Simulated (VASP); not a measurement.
# BaO2 (I4/mmm) in VASP: notebook

The runs below take BaO2 through single point, relaxation of cell and atoms, with PBEsol.

Everything below comes from runs of VASP 6.6.1. Logs are shortened: lines on timing, memory, paths and dates and some standing lists are left out, and cuts for length are marked.

### Step 1. The crystal as given

It takes space group I4/mmm (No. 139, tetragonal). The conventional cell has a = 3.774 Å, b = 3.774 Å, c = 6.755 Å, α = 90.00°, β = 90.00°, γ = 90.00°. Ba (site symmetry 4/mmm) is surrounded by 10 O at 2.64 to 2.77 Å. O (site symmetry 4mm) is surrounded by 1 O at 1.47 Å.

The cell is a database's computed one.

### Step 2. Single point, PBEsol

Contents of INCAR:

```
PREC = Accurate
ENCUT = 520
EDIFF = 1E-6
ISMEAR = 0
SIGMA = 0.02
LREAL = False
LASPH = True
NELM = 100
ALGO = Normal
ISIF = 2
LWAVE = False
LCHARG = False
GGA = PS
NBANDS = 18
```

Contents of KPOINTS:

```
Automatic mesh
0
Gamma
  10 10 10
```

Contents of POSCAR:

```
BaO2
1.0
   -1.8868397629      1.8868397629      3.3774860719
    1.8868397629     -1.8868397629      3.3774860719
    1.8868397629      1.8868397629     -3.3774860719
Ba O
1 2
Direct
    0.0000000000      0.0000000000      0.0000000000
    0.3912467520      0.3912467520      0.0000000000
    0.6087532480      0.6087532480      0.0000000000
```

Potentials or basis: VASP PAW PBE potentials, release 64 (Ba_sv, O).

Launch:

```
> cat potpaw_PBE.64/Ba_sv/POTCAR potpaw_PBE.64/O/POTCAR > POTCAR
> mpirun -np 1 vasp_std > vasp.out
```

OUTCAR:

```text
PREC = Accurate
   ENCUT = 520
   EDIFF = 1E-6
   ISMEAR = 0
   LREAL = False
   LASPH = True
   NELM = 100
   ISIF = 2
   GGA = PS

 ion  position               nearest neighbor table
   1  0.000  0.000  0.000-   2 2.64   3 2.64   3 2.77   2 2.77   3 2.77   3 2.77   3 2.77   2 2.77
                             2 2.77   2 2.77
   2  0.391  0.391  0.000-   3 1.47   1 2.64   1 2.77   1 2.77   1 2.77   1 2.77
   3  0.609  0.609  0.000-   2 1.47   1 2.64   1 2.77   1 2.77   1 2.77   1 2.77

  LATTYP: Found a body centered tetragonal cell.
 ALAT       =     3.7736795258
 C/A-ratio  =     1.7900227345

  Lattice vectors:

 A1 = (  -1.8868397629,   1.8868397629,   3.3774860719)
 A2 = (   1.8868397629,  -1.8868397629,   3.3774860719)
 A3 = (   1.8868397629,   1.8868397629,  -3.3774860719)

Analysis of symmetry for initial positions (statically):
=====================================================================
 Subroutine PRICEL returns:
 Original cell was already a primitive cell.

 Routine SETGRP: Setting up the symmetry group for a
 body centered tetragonal supercell.

 Subroutine GETGRP returns: Found 16 space group operations
 (whereof 16 operations were pure point group operations)
 out of a pool of 16 trial point group operations.

The static configuration has the point symmetry D_4h.

Analysis of symmetry for dynamics (positions and initial velocities):
=====================================================================
 Subroutine PRICEL returns:
 Original cell was already a primitive cell.

 Routine SETGRP: Setting up the symmetry group for a
 body centered tetragonal supercell.

 Subroutine GETGRP returns: Found 16 space group operations
 (whereof 16 operations were pure point group operations)
 out of a pool of 16 trial point group operations.

The dynamic configuration has the point symmetry D_4h.

 Subroutine INISYM returns: Found 16 space group operations
 (whereof 16 operations are pure point group operations),
 and found     1 'primitive' translations

----------------------------------------------------------------------------------------

                                     Primitive cell

  volume of cell :      48.0976

  direct lattice vectors                    reciprocal lattice vectors
    -1.886839763  1.886839763  3.377486072     0.000000000  0.264993355  0.148039100
     1.886839763 -1.886839763  3.377486072     0.264993355  0.000000000  0.148039100
     1.886839763  1.886839763 -3.377486072     0.264993355  0.264993355  0.000000000

  length of vectors
     4.304386222  4.304386222  4.304386222     0.303540860  0.303540860  0.374757197

  position of ions in fractional coordinates (direct lattice)
     0.000000000  0.000000000  0.000000000
     0.391246752  0.391246752  0.000000000
     0.608753248  0.608753248  0.000000000

  ion indices of the primitive-cell ions
   primitive index   ion index
                 1           1
                 2           2
                 3           3

----------------------------------------------------------------------------------------

 KPOINTS: Automatic mesh

Automatic generation of k-mesh.
 Grid dimensions read from file:
 generate k-points for:   10   10   10

 Generating k-lattice:

  Cartesian coordinates                     Fractional coordinates (reciprocal lattice)
     0.000000000  0.026499336  0.014803910     0.100000000  0.000000000  0.000000000
     0.026499336  0.000000000  0.014803910     0.000000000  0.100000000  0.000000000
     0.026499336  0.026499336  0.000000000     0.000000000  0.000000000  0.100000000

  Length of vectors
     0.030354086  0.030354086  0.037475720

  Shift w.r.t. Gamma in fractional coordinates (k-lattice)
     0.000000000  0.000000000  0.000000000

 Subroutine IBZKPT returns following result:
 ===========================================

 Found    102 irreducible k-points:

 Following reciprocal coordinates:
            Coordinates               Weight
  0.000000  0.000000  0.000000      1.000000
  0.100000  0.000000  0.000000      8.000000
  0.200000  0.000000  0.000000      8.000000
  0.300000  0.000000 -0.000000      8.000000
  0.400000  0.000000 -0.000000      8.000000
  0.500000  0.000000  0.000000      4.000000
[... 16 lines left out ...]
  0.300000  0.300000 -0.000000      8.000000
  0.400000  0.300000 -0.000000     16.000000
 [... further k-points ...]
   k-points           NKPTS =    102   k-points in BZ     NKDIM =    102   number of bands    NBANDS=     18
   number of dos      NEDOS =    301   number of ions     NIONS =      3
   total plane-waves  NPLWV =  32768
   dimension x,y,z NGX =    32 NGY =   32 NGZ =   32
   dimension x,y,z NGXF=    64 NGYF=   64 NGZF=   64
   ions per type =               1   2
   NGX,Y,Z   is equivalent  to a cutoff of  12.36, 12.36, 12.36 a.u.
   NGXF,Y,Z  is equivalent  to a cutoff of  24.72, 24.72, 24.72 a.u.
 SYSTEM =  unknown system
   PREC   = accura    normal or accurate (medium, high low for compatibility)
   ISTART =      0    job   : 0-new  1-cont  2-samecut
   ICHARG =      2    charge: 1-file 2-atom 10-const
   ISPIN  =      1    spin polarized calculation?
   LNONCOLLINEAR =      F non collinear calculations
   LSORBIT =      F    spin-orbit coupling
   LASPH  =      T    aspherical Exc in radial PAW
   ENCUT  =  520.0 eV  38.22 Ry    6.18 a.u.   8.00  8.00  8.00*2*pi/ulx,y,z
   NELM   =    100;   NELMIN=  2; NELMDL= -5     # of ELM steps
   EDIFF  = 0.1E-05   stopping-criterion for ELM
   LREAL  =      F    real-space projection
   EDIFFG = 0.1E-04   stopping-criterion for IOM
   NSW    =      0    number of steps for IOM
   IBRION =     -1    ionic relax: 0-MD 1-quasi-New 2-CG
   NFREE  =      0    steps in history (QN), initial steepest desc. (CG)
   ISIF   =      2    stress and relaxation
   ISYM   =      2    0-nonsym 1-usesym 2-fastsym
   POTIM  = 0.5000    time-step for ionic-motion
   TEBEG  =    0.0;   TEEND  =   0.0 temperature during run
   PSTRESS=    0.0 pullay stress
   NELECT =      22.0000    total number of electrons
   NUPDOWN=      -1.0000    fix difference up-down
   EMIN   =  10.00;   EMAX   =-10.00  energy-range for DOS
   EFERMI =   0.00;   METHOD = LEGACY
   ISMEAR =     0;   SIGMA  =   0.02  broadening in eV -4-tet -1-fermi 0-gaus
   EFERMI_NEDOS =   21; number of points for ismear=-14 and -15
   IALGO  =     38    algorithm
   IMIX   =      4    mixing-type and parameters
     AMIX     =   0.40;   BMIX     =  1.00
     AMIX_MAG =   1.60;   BMIX_MAG =  1.00
  volume/ion in A,a.u.               =      16.03       108.19
  Fermi-wavevector in a.u.,A,eV,Ry     =   1.261366  2.383637 21.647477  1.591045
  Thomas-Fermi vector in A             =   2.394829
   LORBIT       =      0    0 simple, 1 ext, 2 COOP (PROOUT), +10 PAW based schemes
   GGA     = PS    functional components
   LHFCALC =     F    Hartree Fock is set to
   AEXX    =    0.0000 exact exchange contribution
   IVDW    =     0    specifies the selected vdW correction
   LEPSILON=     F    determine dielectric tensor
   LRPA    =     F    only Hartree local field effects (RPA)
 non-spin polarized calculation
 Gauss-broadening in eV      SIGMA  =   0.02
  energy-cutoff  :      520.00
  volume of cell :       48.10
 maximum number of plane-waves:      1309
   NGX = 17   NGY = 17   NGZ = 17

 number of electron      22.0000003 magnetization

 Free energy of the ion-electron system (eV)
  ---------------------------------------------------
  ext. energy  EPLUGINS =         0.00000000
  ---------------------------------------------------
  free energy    TOTEN  =       -18.29605953 eV

  energy without entropy =      -18.29605953  energy(sigma->0) =      -18.29605953

 E-fermi :   2.6796     XC(G=0): -10.3389

 val. band max:        2.5262548792   @ k =   0.5000   0.5000   0.5000
 cond. band min:       4.4777775705   @ k =   0.5000   0.5000   0.5000
 fundamental gap:      1.9515226914
 Fermi energy:         2.6796338620

 k-point     1 :       0.0000    0.0000    0.0000
  band No.  band energies     occupation
      1     -23.7741      2.00000
      2     -18.3165      2.00000
      3     -11.7195      2.00000
      4      -8.4212      2.00000
      5      -8.4212      2.00000
      6      -8.4181      2.00000
[... 10 lines left out ...]
     17      10.4600      0.00000
     18      10.4600      0.00000

 k-point     2 :       0.1000    0.0000    0.0000
  band No.  band energies     occupation
      1     -23.7448      2.00000
      2     -18.3583      2.00000
      3     -11.7384      2.00000
      4      -8.4826      2.00000
      5      -8.4511      2.00000
      6      -8.4017      2.00000
[... 10 lines left out ...]
     17      10.1223      0.00000
     18      10.4053      0.00000

 k-point     3 :       0.2000    0.0000    0.0000
  band No.  band energies     occupation
      1     -23.6658      2.00000
      2     -18.4702      2.00000
      3     -11.7880      2.00000
      4      -8.6379      2.00000
      5      -8.5260      2.00000
      6      -8.3486      2.00000
[... 10 lines left out ...]
     17      10.6142      0.00000
     18      10.7253      0.00000

 k-point     4 :       0.3000    0.0000   -0.0000
  band No.  band energies     occupation
      1     -23.5631      2.00000
      2     -18.6141      2.00000
      3     -11.8490      2.00000
      4      -8.8089      2.00000
      5      -8.6114      2.00000
      6      -8.2789      2.00000
[... 10 lines left out ...]
     17      11.3473      0.00000
     18      11.5238      0.00000

 k-point     5 :       0.4000    0.0000   -0.0000
  band No.  band energies     occupation
      1     -23.4755      2.00000
      2     -18.7356      2.00000
      3     -11.8980      2.00000
      4      -8.9343      2.00000
      5      -8.6750      2.00000
      6      -8.2186      2.00000
[... 10 lines left out ...]
     17      11.9648      0.00000
     18      12.4165      0.00000

 k-point     6 :       0.5000    0.0000    0.0000
  band No.  band energies     occupation
      1     -23.4408      2.00000
      2     -18.7833      2.00000
      3     -11.9168      2.00000
      4      -8.9797      2.00000
      5      -8.6980      2.00000
      6      -8.1946      2.00000
[... 10 lines left out ...]
     17      12.2102      0.00000
     18      12.9830      0.00000

 k-point     7 :       0.1000    0.1000   -0.0000
  band No.  band energies     occupation
      1     -23.7075      2.00000
      2     -18.4059      2.00000
      3     -11.7625      2.00000
      4      -8.6295      2.00000
      5      -8.5594      2.00000
      6      -8.3519      2.00000
[... 10 lines left out ...]
     17      10.3006      0.00000
     18      10.7370      0.00000

 k-point     8 :       0.2000    0.1000    0.0000
  band No.  band energies     occupation
      1     -23.6261      2.00000
      2     -18.5112      2.00000
      3     -11.8188      2.00000
      4      -8.7863      2.00000
      5      -8.6867      2.00000
      6      -8.3202      2.00000
[... 10 lines left out ...]
     17      10.9189      0.00000
     18      11.4391      0.00000
[... 229 lines left out ...]
     17      12.1460      0.00000
     18      13.3862      0.00000

 k-point    20 :      -0.4000    0.2000    0.0000
  band No.  band energies     occupation
      1     -23.4463      2.00000
      2     -18.6785      2.00000
      3     -11.9919      2.00000
      4      -8.9984      2.00000
      5      -8.7136      2.00000
      6      -8.4941      2.00000
[... 10 lines left out ...]
     17      11.3888      0.00000
     18      12.3834      0.00000

 k-point    21 :      -0.3000    0.2000    0.0000
  band No.  band energies     occupation
      1     -23.5246      2.00000
      2     -18.5999      2.00000
      3     -11.9294      2.00000
      4      -8.9226      2.00000
      5      -8.5212      2.00000
      6      -8.3851      2.00000
[... 10 lines left out ...]
     17      10.5163      0.00000
     18      11.8024      0.00000

 k-point    22 :      -0.2000    0.2000    0.0000
  band No.  band energies     occupation
      1     -23.6049      2.00000
      2     -18.5223      2.00000
      3     -11.8590      2.00000
      4      -8.7955      2.00000
      5      -8.3698      2.00000
      6      -8.3440      2.00000
[... 10 lines left out ...]
     17      10.0077      0.00000
     18      11.2992      0.00000

 k-point    23 :       0.3000    0.3000   -0.0000
  band No.  band energies     occupation
      1     -23.4080      2.00000
      2     -18.6814      2.00000
      3     -12.0451      2.00000
      4      -9.3644      2.00000
      5      -8.7489      2.00000
      6      -8.6699      2.00000
[... 10 lines left out ...]
     17      12.1656      0.00000
     18      13.8255      0.00000

 k-point    24 :       0.4000    0.3000   -0.0000
  band No.  band energies     occupation
      1     -23.3682      2.00000
      2     -18.6856      2.00000
      3     -12.0978      2.00000
      4      -9.4940      2.00000
      5      -8.9471      2.00000
      6      -8.5290      2.00000
[... 10 lines left out ...]
     17      12.2154      0.00000
     18      14.1432      0.00000

 [... further k-points ...]

------------------------ aborting loop because EDIFF is reached ----------------------------------------

  FORCE on cell =-STRESS in cart. coord.  units (eV):
  Direction    XX          YY          ZZ          XY          YZ          ZX
  --------------------------------------------------------------------------------------
  -------------------------------------------------------------------------------------
  Total        0.6418327      0.6418327      0.9373470      0.0000000     -0.0000000      0.0000000
  in kB       21.3800560     21.3800560     31.2239176      0.0000000     -0.0000000      0.0000000
  external PRESSURE =      24.6613432 kB  Pullay stress =       0.0000000 kB

 VOLUME and BASIS-vectors are now :
 -----------------------------------------------------------------------------
  energy-cutoff  :      520.00
  volume of cell :       48.10
      direct lattice vectors                 reciprocal lattice vectors
    -1.886839763  1.886839763  3.377486072     0.000000000  0.264993355  0.148039100
     1.886839763 -1.886839763  3.377486072     0.264993355  0.000000000  0.148039100
     1.886839763  1.886839763 -3.377486072     0.264993355  0.264993355  0.000000000

 POSITION                                       TOTAL-FORCE (eV/Angst)
 -----------------------------------------------------------------------------------
      0.00000      0.00000      0.00000        -0.000000     -0.000000      0.000000
      0.00000      0.00000      2.64286         0.000000      0.000000     -0.254136
      0.00000      0.00000      4.11211         0.000000      0.000000      0.254136
 -----------------------------------------------------------------------------------
    total drift:                                0.000000      0.000000      0.000000

  FREE ENERGIE OF THE ION-ELECTRON SYSTEM (eV)
  ---------------------------------------------------
  free  energy   TOTEN  =       -18.2960595303 eV

  energy  without entropy=      -18.2960595303  energy(sigma->0) =      -18.29605953
```

Wall time 25 s (1 thread of Intel Xeon 6975P-C (Granite Rapids), shared host); peak memory 0.23 GiB.

What came out:

| Quantity | Value |
| --- | --- |
| Free energy | -18.2961 eV |
| Pressure | 2.5 GPa |
| Largest force | 0.254 eV/Å |
| Band gap on the k mesh | 1.95 eV, direct |

Forces in eV/Å, atoms in the order of the input:
```
Ba   0.000  0.000  0.000
O    0.000  0.000 -0.254
O    0.000  0.000  0.254
```

Caveat: the PAW data sets were made with another functional, which shifts forces and pressure a little; spin-orbit coupling is left out, which moves the levels of the heavy elements. A k mesh can miss the band edges.

### Step 3. Relaxation of cell and atoms, PBEsol

This run uses another cell than the first one, of 16.94 Å³/atom, 1.056 times its volume.

Contents of INCAR:

```
PREC = Accurate
ENCUT = 600
EDIFF = 1E-6
ISMEAR = 0
SIGMA = 0.02
LREAL = F
LASPH = T
NELM = 100
ALGO = Normal
ISIF = 3
LWAVE = F
LCHARG = F
GGA = PS
IBRION = 2
NSW = 100
EDIFFG = -0.005
```

Contents of KPOINTS:

```
regular mesh
0
Gamma
  10 10 10
```

Contents of POSCAR:

```
BaO2
1.0
   -1.9190074115      1.9190074115      3.4490996334
    1.9190074115     -1.9190074115      3.4490996334
    1.9190074115      1.9190074115     -3.4490996334
Ba O
1 2
Direct
    0.0000000000      0.0000000000      0.0000000000
    0.3916642300      0.3916642300      0.0000000000
    0.6083357700      0.6083357700      0.0000000000
```

Potentials or basis: VASP PAW PBE potentials, release 64 (Ba_sv, O).

Launch:

```
> cat potpaw_PBE.64/Ba_sv/POTCAR potpaw_PBE.64/O/POTCAR > POTCAR
> mpirun -np 1 vasp_std > vasp.out
```

Wall time 3.6 min (1 thread of Intel Xeon 6975P-C (Granite Rapids), shared host); peak memory 0.27 GiB.

The run converged. Its results:

```yaml
Free_energy: -18.3135 eV
Relaxed_volume: 16.42 Å³/atom
Relaxed_cell: a = 4.340 Å, b = 4.340 Å, c = 4.340 Å, α = 128.04°, β = 128.04°, γ = 76.56°
Space_group_after_relaxing_to_0.05_Å: I4/mmm (No. 139)
Energy_gained_by_relaxing: 3.8 meV/atom
Ionic_steps: 13
Pressure_after_relaxing: 0.0 GPa
Largest_force_after_relaxing: 0.004 eV/Å
Band_gap_on_the_k_mesh: 2.00 eV, direct
```

Forces on the atoms (eV/Å):
```
Ba   0.000  0.000  0.000
O    0.000  0.000  0.004
O    0.000  0.000 -0.004
```

Step by step:
```
step  energy change (eV)  largest force (eV/Å)  pressure (GPa)  volume (Å³)
   1              0.0000                0.2200           -2.43        50.81
   2              0.0007                0.7962            1.55        48.94
   3             -0.0087                0.2540           -0.56        49.87
   4             -0.0108                0.0923            0.26        49.08
   5             -0.0114                0.0133           -0.01        49.32
   6             -0.0114                0.0080           -0.01        49.31
   7             -0.0115                0.0130            0.06        49.28
   8             -0.0115                0.0183            0.11        49.25
   9             -0.0115                0.0357           -0.06        49.31
  10             -0.0115                0.0064            0.03        49.28
  11             -0.0115                0.0051            0.03        49.28
  12             -0.0115                0.0063            0.07        49.26
  13             -0.0115                0.0042            0.03        49.27
```

Final structure:
```yaml
crystal:
  lattice:
    - [-1.90145, 1.90145, 3.40717]
    - [1.90145, -1.90145, 3.40717]
    - [1.90145, 1.90145, -3.40717]
  atoms:
    - { symbol: Ba, position: [0.00000, 0.00000, 0.00000] }
    - { symbol: O, position: [0.39129, 0.39129, 0.00000] }
    - { symbol: O, position: [0.60871, 0.60871, 0.00000] }
```

Levels at points of the mesh, in eV from the valence-band top:
```csv
k point,band 8,band 9,band 10,band 11,band 12,band 13,band 14,band 15
"(0.00, 0.00, 0.00)",-3.51,-3.51,-1.18,-1.18,3.16,4.48,5.10,7.07
"(0.50, 0.00, 0.00)",-4.81,-4.65,-0.45,-0.32,3.02,4.88,5.91,7.11
"(0.50, 0.50, 0.00)",-3.23,-3.14,-2.33,-0.26,4.81,6.27,6.48,7.89
"(0.50, 0.50, 0.50)",-3.50,-3.50,0.00,0.00,2.00,4.28,5.77,7.91
```

Caveat: the PAW data sets were made with another functional, which shifts forces and pressure a little; spin-orbit coupling is left out, which moves the levels of the heavy elements. PBEsol gaps usually lie below the measured ones, often by a third to a half.
